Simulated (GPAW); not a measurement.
# AlIr (Pm-3m) in GPAW: reference runs

How does AlIr come out in PBE? The cell is run as given and disturbed.

Everything below comes from runs of GPAW 26.7.0. Logs are shortened: lines on timing, memory, paths and dates and some standing lists are left out, and cuts for length are marked. The log counts tension as positive stress, the text compression.

## 1. Starting point

The structure is cubic, space group Pm-3m (No. 221). Conventional cell: a = 2.995 Å, b = 2.995 Å, c = 2.995 Å, α = 90.00°, β = 90.00°, γ = 90.00°. Ir (site symmetry m-3m) has 8 Al at 2.59 Å as nearest neighbours. Al (site symmetry m-3m) is surrounded by 8 Ir at 2.59 Å.

The cell comes from a database or a generator and needn't be the stable form of this composition.

## 2. Single point, PBE

run.py reads:

```python
from ase import Atoms
from ase.dft.bandgap import bandgap
from ase.io import write
from ase.units import Bohr, GPa
from gpaw import GPAW, PW
from gpaw.elf import elf_from_dft_calculation

atoms = Atoms(['Ir', 'Al'],
              cell=[[2.99455485, 0.0, 0.0],
                    [0.0, 2.99455485, 0.0],
                    [0.0, 0.0, 2.99455485]],
              scaled_positions=[[0.5, 0.5, 0.5],
                                [0.0, 0.0, 0.0]],
              pbc=True)

calc = GPAW(mode=PW(600),
            xc='PBE',
            kpts={'size': (9, 9, 9), 'gamma': True},
            occupations={'name': 'fermi-dirac', 'width': 0.05},
            nbands=19,
            convergence={'density': 1e-05, 'energy': 1e-05},
            maxiter=150,
            txt='gpaw.txt')
atoms.calc = calc
energy = atoms.get_potential_energy()
forces = atoms.get_forces()
stress = atoms.get_stress()
calc.write('gs.gpw')
write('result.traj', atoms)
print(f'Energy: {energy:.6f} eV')
print('Forces (eV/A):')
print(forces.round(4))
print('Stress (GPa):', (stress / GPa).round(3))
print('Fermi level:', round(calc.get_fermi_level(), 4), 'eV')
print(f'Gap: {bandgap(calc)[0]:.4f} eV, direct: {bandgap(calc, direct=True)[0]:.4f} eV')

# fields on the real-space grid
write('density.cube', atoms, data=calc.get_pseudo_density() * Bohr**3)
write('potential.cube', atoms, data=calc.get_electrostatic_potential())
write('elf.cube', atoms, data=elf_from_dft_calculation(calc).data)
```

Potentials or basis: GPAW PAW data sets (gpaw-data 1.2.1), pw.

On the command line:

```bash
$ OMP_NUM_THREADS=1 python run.py
```

gpaw.txt:

```text
__  _  _
 | _ |_)|_||  |
 |__||  | ||/\| - 26.7.0

Input parameters:
  mode=PW(ecut=600.0),
  convergence={'density': 1e-05, 'energy': 1e-05},
  kpts=MonkhorstPack(size=(9, 9, 9), gamma=True),
  maxiter=150,
  nbands=19,
  occupations=Occupations(name='fermi-dirac', width=0.05),
  xc=XC(name='PBE')

Diagonalizing LCAO Hamiltonian
Converting LCAO to pw mode
   .------.
  /|      |
 * |      |
 | |  Ir  |
 | .------.
 |/      /
 Al-----*

Atoms  # Å, Bohr magnetons
|   | symbol |        x |        y |        z |    initial magnetic moments |
|---|--------|----------|----------|----------|-----------------------------|
| 0 |     Ir | 1.497277 | 1.497277 | 1.497277 | ( 0.0000,  0.0000,  0.0000) |
| 1 |     Al | 0.000000 | 0.000000 | 0.000000 | ( 0.0000,  0.0000,  0.0000) |

Unit cell  # Å
| periodic |        x |        y |        z |  lengths |    angles |
|----------|----------|----------|----------|----------|-----------|
|      yes | 2.994555 | 0.000000 | 0.000000 | 2.994555 | 90.000000 |
|      yes | 0.000000 | 2.994555 | 0.000000 | 2.994555 | 90.000000 |
|      yes | 0.000000 | 0.000000 | 2.994555 | 2.994555 | 90.000000 |

Number of symmetries: 48
Symmetry operations  # r_c * U_cc + t_c -> r_c
|    | kind |            matrix            |
|----|------|------------------------------|
|  0 |  E   |  1, 0, 0,  0, 1, 0,  0, 0, 1 |
|  1 |  σ   |  1, 0, 0,  0, 1, 0,  0, 0,-1 |
|  2 |  σ   |  1, 0, 0,  0, 0, 1,  0, 1, 0 |
|  3 |  C4  |  1, 0, 0,  0, 0, 1,  0,-1, 0 |
|  4 |  C4  |  1, 0, 0,  0, 0,-1,  0, 1, 0 |
|  5 |  σ   |  1, 0, 0,  0, 0,-1,  0,-1, 0 |
|  6 |  σ   |  1, 0, 0,  0,-1, 0,  0, 0, 1 |
|  7 |  C2  |  1, 0, 0,  0,-1, 0,  0, 0,-1 |
|  8 |  σ   |  0, 1, 0,  1, 0, 0,  0, 0, 1 |
|  9 |  C2  |  0, 1, 0,  1, 0, 0,  0, 0,-1 |
| 10 |  C3  |  0, 1, 0,  0, 0, 1,  1, 0, 0 |
| 11 |  S6  |  0, 1, 0,  0, 0, 1, -1, 0, 0 |
| 12 |  S6  |  0, 1, 0,  0, 0,-1,  1, 0, 0 |
| 13 |  C3  |  0, 1, 0,  0, 0,-1, -1, 0, 0 |
| 14 |  C4  |  0, 1, 0, -1, 0, 0,  0, 0, 1 |
| 15 |  S4  |  0, 1, 0, -1, 0, 0,  0, 0,-1 |
| 16 |  C3  |  0, 0, 1,  1, 0, 0,  0, 1, 0 |
| 17 |  S6  |  0, 0, 1,  1, 0, 0,  0,-1, 0 |
| 18 |  σ   |  0, 0, 1,  0, 1, 0,  1, 0, 0 |
| 19 |  C4  |  0, 0, 1,  0, 1, 0, -1, 0, 0 |
| 20 |  C2  |  0, 0, 1,  0,-1, 0,  1, 0, 0 |
| 21 |  S4  |  0, 0, 1,  0,-1, 0, -1, 0, 0 |
| 22 |  S6  |  0, 0, 1, -1, 0, 0,  0, 1, 0 |
| 23 |  C3  |  0, 0, 1, -1, 0, 0,  0,-1, 0 |
| 24 |  S6  |  0, 0,-1,  1, 0, 0,  0, 1, 0 |
| 25 |  C3  |  0, 0,-1,  1, 0, 0,  0,-1, 0 |
| 26 |  C4  |  0, 0,-1,  0, 1, 0,  1, 0, 0 |
| 27 |  σ   |  0, 0,-1,  0, 1, 0, -1, 0, 0 |
| 28 |  S4  |  0, 0,-1,  0,-1, 0,  1, 0, 0 |
| 29 |  C2  |  0, 0,-1,  0,-1, 0, -1, 0, 0 |
| 30 |  C3  |  0, 0,-1, -1, 0, 0,  0, 1, 0 |
| 31 |  S6  |  0, 0,-1, -1, 0, 0,  0,-1, 0 |
| 32 |  C4  |  0,-1, 0,  1, 0, 0,  0, 0, 1 |
| 33 |  S4  |  0,-1, 0,  1, 0, 0,  0, 0,-1 |
| 34 |  S6  |  0,-1, 0,  0, 0, 1,  1, 0, 0 |
| 35 |  C3  |  0,-1, 0,  0, 0, 1, -1, 0, 0 |
| 36 |  C3  |  0,-1, 0,  0, 0,-1,  1, 0, 0 |
| 37 |  S6  |  0,-1, 0,  0, 0,-1, -1, 0, 0 |
| 38 |  σ   |  0,-1, 0, -1, 0, 0,  0, 0, 1 |
| 39 |  C2  |  0,-1, 0, -1, 0, 0,  0, 0,-1 |
| 40 |  σ   | -1, 0, 0,  0, 1, 0,  0, 0, 1 |
| 41 |  C2  | -1, 0, 0,  0, 1, 0,  0, 0,-1 |
[... 56 lines left out ...]
    Z:       77.0
    valence: 15
    core:    62
    charge:  0.0  # [|e|]
    compensation charges:
      type: gauss
      rc: 0.40  # [Å]
      lmax: 2
    cutoffs:
      filter: 2.40  # [Å]
      core: 2.36  # [Å]
    projectors
    | kind |    occ | energy [eV] | rcut [Å] |
    |------|--------|-------------|----------|
    |   6s |  2.000 |      -6.307 |    1.296 |
    |   5p |  6.000 |     -54.741 |    1.328 |
    |   6p |  0.000 |      -1.224 |    1.328 |
    |   5d |  7.000 |      -7.169 |    1.286 |
    |    s |        |      20.905 |    1.296 |
    |    d |        |      20.043 |    1.286 |

    Using partial waves for Ir as LCAO basis

  Al:
    name:    Aluminium
    Z:       13.0
    valence: 3
    core:    10
    charge:  0.0  # [|e|]
    compensation charges:
      type: gauss
      rc: 0.34  # [Å]
      lmax: 2
    cutoffs:
      filter: 1.91  # [Å]
      core: 2.36  # [Å]
    projectors
    | kind |    occ | energy [eV] | rcut [Å] |
    |------|--------|-------------|----------|
    |   3s |  2.000 |      -7.753 |    1.085 |
    |   3p |  1.000 |      -2.712 |    1.085 |
    |    s |        |      19.459 |    1.085 |
    |    p |        |      24.499 |    1.085 |
    |    d |        |       0.000 |    1.085 |

    Using partial waves for Al as LCAO basis

Reference energy: -491088.272600  # eV

eigensolver:
  PPCG
  Converge bands: occupied
  niter=2

density mixing:
  MSR1-Mixer
  Pratt-step length: 0.05
  Maximum mixing coefficient: 0.75
  Old densities: 10
  SVD Regularization: 0.005
  Good broyden scale: 1.0
  Trust region scale: 1.0
  Backstep threshold: 4.0
  History deletion threshold: 6.0
  Fourier metric: weight=20.0, sigma=0.015

occupation numbers:
  Fermi-Dirac:
    width: 0.0500  # eV

poisson solver:
  ecut: 4800.0  # eV

xc functional:
  name: PBE with 2 nearest neighbor stencil

convergence criteria:
- Maximum integral of absolute [dens]ity change: 1e-05 electrons / valence electron
- Maximum [total energy] change in last 3 cyles: 1e-05 eV / valence electron
- Maximum integral of absolute [eigenst]ate change: 4e-08 eV^2 / valence electron
maximum number of iterations: 150

SCF iterations
|iter     | |      energy | eigst |  dens |
|---------|-|-------------|-------|-------|
|iter:   1| |  -14.900452 | +0.35 |       |
|iter:   2| |  -14.901613 | -2.74 | -1.34 |
|iter:   3| |  -14.924119 | -2.18 | -1.37 |
|iter:   4| |  -14.932399 | -3.00 | -1.95 |
|iter:   5| |  -14.932898 | -4.33 | -2.58 |
|iter:   6| |  -14.932867 | -6.01 | -3.59 |
|iter:   7| |  -14.932872c| -6.77 | -3.62 |
|iter:   8| |  -14.932873c| -7.64c| -4.38 |
|iter:   9| |  -14.932873c| -8.38c| -4.64 |
|iter:  10| |  -14.932873c| -9.40c| -5.80c|

Converged in 10 steps
Energy contributions relative to reference atoms: (reference = -491088.272600)

Energy contributions:
  Kinetic:          14.056829
  Coulomb:         -10.481422
  Zero:             -0.210882
  External:          0.000000
  Xc:              -18.295258
  Entropy:          -0.004283
  Spinorbit:         0.000000
  ----------------------------
  Free energy:     -14.935015
  Extrapolated:    -14.932873

dipole moment: (-5.103417, -5.103417, -5.103417)  # |e|*Ang

Fermi level: 12.679
Eigenvalues  # (at kpt = [0.000, 0.000, 0.000])
| band index |      eig [eV] | occ [0-2] |
|------------|---------------|-----------|
|          0 |       -36.911 |     2.000 |
|          1 |       -36.911 |     2.000 |
|          2 |       -36.911 |     2.000 |
|          3 |         0.480 |     2.000 |
|          4 |         6.902 |     2.000 |
|          5 |         6.902 |     2.000 |
[... 9 lines left out ...]
|         15 |        31.012 |     0.000 |
|         16 |        31.012 |     0.000 |
|        ... |               |           |
|         18 |        33.217 |     0.000 |

No gap
No difference between direct/indirect transitions

Forces  # eV/Ang
|       x |       y |        z |
|---------|---------|----------|
| 0.00000 | 0.00000 | -0.00000 |  # Ir   0
| 0.00000 | 0.00000 |  0.00000 |  # Al   1

Stress tensor  # eV/Ang^3
|         x |         y |         z |
|-----------|-----------|-----------|
| -0.034564 | -0.000000 |  0.000000 |
| -0.000000 | -0.034564 |  0.000000 |
|  0.000000 |  0.000000 | -0.034564 |

# Writing to gs.gpw (mode='')
```

Wall time 5.6 s (1 thread of AMD EPYC 9R45 (Zen 5), shared host); peak memory 0.15 GiB.

What came out:

```
Free energy            : -14.9350 eV
Pressure               : 5.5 GPa
Band gap on the k mesh : none (metal or under the smearing width)
```

The run has no spin-orbit coupling, so splittings on Ir are missing.

## 3. Single point, PBE (atoms moved at random, drawn with an rms of 0.05 Å)

run.py reads:

```python
from ase.dft.bandgap import bandgap
from ase.io import read, write
from ase.units import GPa
from gpaw import GPAW, PW

atoms = read('AlIr.xyz')

calc = GPAW(mode=PW(600),
            xc='PBE',
            kpts={'size': (9, 9, 9), 'gamma': True},
            occupations={'name': 'fermi-dirac', 'width': 0.05},
            nbands=19,
            convergence={'density': 1e-05, 'energy': 1e-05},
            maxiter=150,
            txt='gpaw.txt')
atoms.calc = calc
energy = atoms.get_potential_energy()
forces = atoms.get_forces()
stress = atoms.get_stress()
calc.write('gs.gpw')
write('result.traj', atoms)
print(f'Energy: {energy:.6f} eV')
print('Forces (eV/A):')
print(forces.round(4))
print('Stress (GPa):', (stress / GPa).round(3))
print('Fermi level:', round(calc.get_fermi_level(), 4), 'eV')
print(f'Gap: {bandgap(calc)[0]:.4f} eV, direct: {bandgap(calc, direct=True)[0]:.4f} eV')
```

AlIr.xyz reads:

```xyz
2
Lattice="2.9945548500 0.0000000000 0.0000000000 0.0000000000 2.9945548500 0.0000000000 0.0000000000 0.0000000000 2.9945548500" Properties=species:S:1:pos:R:3 pbc="T T T"
Ir     1.5366528267      1.5078751546      1.4555303358
Al     0.0409146029     -0.0011858437      0.0013505442
```

Potentials or basis: GPAW PAW data sets (gpaw-data 1.2.1), pw.

On the command line:

```bash
$ OMP_NUM_THREADS=1 python run.py
```

gpaw.txt:

```text
__  _  _
 | _ |_)|_||  |
 |__||  | ||/\| - 26.7.0

Input parameters:
  mode=PW(ecut=600.0),
  convergence={'density': 1e-05, 'energy': 1e-05},
  kpts=MonkhorstPack(size=(9, 9, 9), gamma=True),
  maxiter=150,
  nbands=19,
  occupations=Occupations(name='fermi-dirac', width=0.05),
  xc=XC(name='PBE')

Diagonalizing LCAO Hamiltonian
Converting LCAO to pw mode
   .------.
  /|      |
 * |      |
 | |  Ir  |
 | Al-----.
 |/      /
 *------*

Atoms  # Å, Bohr magnetons
|   | symbol |        x |         y |        z |    initial magnetic moments |
|---|--------|----------|-----------|----------|-----------------------------|
| 0 |     Ir | 1.536653 |  1.507875 | 1.455530 | ( 0.0000,  0.0000,  0.0000) |
| 1 |     Al | 0.040915 | -0.001186 | 0.001351 | ( 0.0000,  0.0000,  0.0000) |

Unit cell  # Å
| periodic |        x |        y |        z |  lengths |    angles |
|----------|----------|----------|----------|----------|-----------|
[... 152 lines left out ...]
|iter:   9| |  -14.925226c| -7.91c| -5.03c|

Converged in 9 steps
Energy contributions relative to reference atoms: (reference = -491088.272600)

Energy contributions:
  Kinetic:          14.192401
  Coulomb:         -10.594163
  Zero:             -0.211029
  External:          0.000000
  Xc:              -18.310300
  Entropy:          -0.004271
  Spinorbit:         0.000000
  ----------------------------
  Free energy:     -14.927361
  Extrapolated:    -14.925226

dipole moment: (-4.814908, 5.114939, -5.166987)  # |e|*Ang

Fermi level: 12.678
Eigenvalues  # (at kpt = [0.000, 0.000, 0.000])
| band index |      eig [eV] | occ [0-2] |
|------------|---------------|-----------|
|          0 |       -36.913 |     2.000 |
|          1 |       -36.912 |     2.000 |
|          2 |       -36.911 |     2.000 |
|          3 |         0.480 |     2.000 |
|          4 |         6.898 |     2.000 |
|          5 |         6.900 |     2.000 |
[... 9 lines left out ...]
|         15 |        30.963 |     0.000 |
|         16 |        30.963 |     0.000 |
|        ... |               |           |
|         18 |        33.224 |     0.000 |

No gap
No difference between direct/indirect transitions

Forces  # eV/Ang
|        x |        y |        z |
|----------|----------|----------|
|  0.01183 | -0.09079 |  0.32988 |  # Ir   0
| -0.01186 |  0.09076 | -0.32985 |  # Al   1

Stress tensor  # eV/Ang^3
|         x |         y |         z |
|-----------|-----------|-----------|
| -0.035939 |  0.000024 | -0.000087 |
|  0.000024 | -0.035888 |  0.000663 |
| -0.000087 |  0.000663 | -0.035254 |

# Writing to gs.gpw (mode='')
```

stdout:

```text
Energy: -14.925226 eV
Forces (eV/A):
[[ 0.0118 -0.0908  0.3299]
 [-0.0119  0.0908 -0.3299]]
Stress (GPa): [-5.758e+00 -5.750e+00 -5.648e+00  1.060e-01 -1.400e-02  4.000e-03]
Fermi level: 12.6775 eV
Gap: 0.0000 eV, direct: 0.0000 eV
```

Run time: 39 s. Hardware: 1 thread of AMD EPYC 9R45 (Zen 5), shared host; peak memory 0.31 GiB.

Results:

* Free energy: -14.9274 eV
* Pressure: 5.7 GPa
* Largest force: 0.342 eV/Å
* Band gap on the k mesh: none (metal or under the smearing width)

Forces on the atoms (eV/Å):
```
Ir   0.012 -0.091  0.330
Al  -0.012  0.091 -0.330
```

Stress tensor (GPa, compression positive):
```
 5.76  0.00  0.01
 0.00  5.75 -0.11
 0.01 -0.11  5.65
```

Spin-orbit coupling is left out, which matters for the levels of Ir.
